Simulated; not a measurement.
The system is TaRu.

```
CELL_PARAMETERS angstrom
1.65412 -2.34161 0.00000
1.65412 2.34161 0.00000
0.00000 0.00000 4.16242
ATOMIC_POSITIONS crystal
Ta 0.50000 0.50000 0.50000
Ru 0.00000 0.00000 0.00000
```

The cell comes from a database or a generator and needn't be the stable form of this composition.

* Program: an electronic-structure code
* Task: single point
* Functional: PBE
* Potentials or basis: all-electron LAPW, scalar-relativistic
* Cutoff: 296 eV (chosen from the basis error)
* Basis error allowed: 0.001 eV/atom
* k mesh: 10 × 10 × 7
* Occupations: fermi-dirac, width 0.05 eV
* Spin: no spin polarisation

On this cell: pressure -0.6 GPa; largest force under 0.003 eV/Å; band gap on the k mesh none (metal or under the smearing width).

The same run follows on a disturbed copy (atoms moved at random, drawn with an rms of 0.05 Å):

```xyz
2
Lattice="1.6541 -2.3416 0.0000 1.6541 2.3416 0.0000 0.0000 0.0000 4.1624" Properties=species:S:1:pos:R:3 pbc="T T T"
Ta    1.6834    0.0026    2.0644
Ru   -0.0193   -0.0762   -0.0576
```

What does the disturbed cell give?

The energy (extrapolated to zero smearing) moves by +12.5 meV/atom; pressure -0.2 GPa; largest force 0.541 eV/Å; band gap on the k mesh none (metal or under the smearing width).

Forces on the atoms (eV/Å):
```
Ta  -0.217 -0.286 -0.404
Ru   0.217  0.286  0.404
```

Stress tensor (GPa, compression positive):
```
 0.78 -0.10  0.23
-0.10 -2.10  0.22
 0.23  0.22  0.86
```

Cost: of two timed runs behind this (PBE single point; inputs of 2 atoms), the shorter took 68 s of wall time and the longer 5 min, on one thread of AMD EPYC 7R43 (Zen 3). Launch command: `dft run input.yaml --threads 1 --pin off --max-ram 3072MiB --backend cpu --events-out ev --progress --plain --runs-dir out`. The hosts were shared with other jobs. The program was a development build.
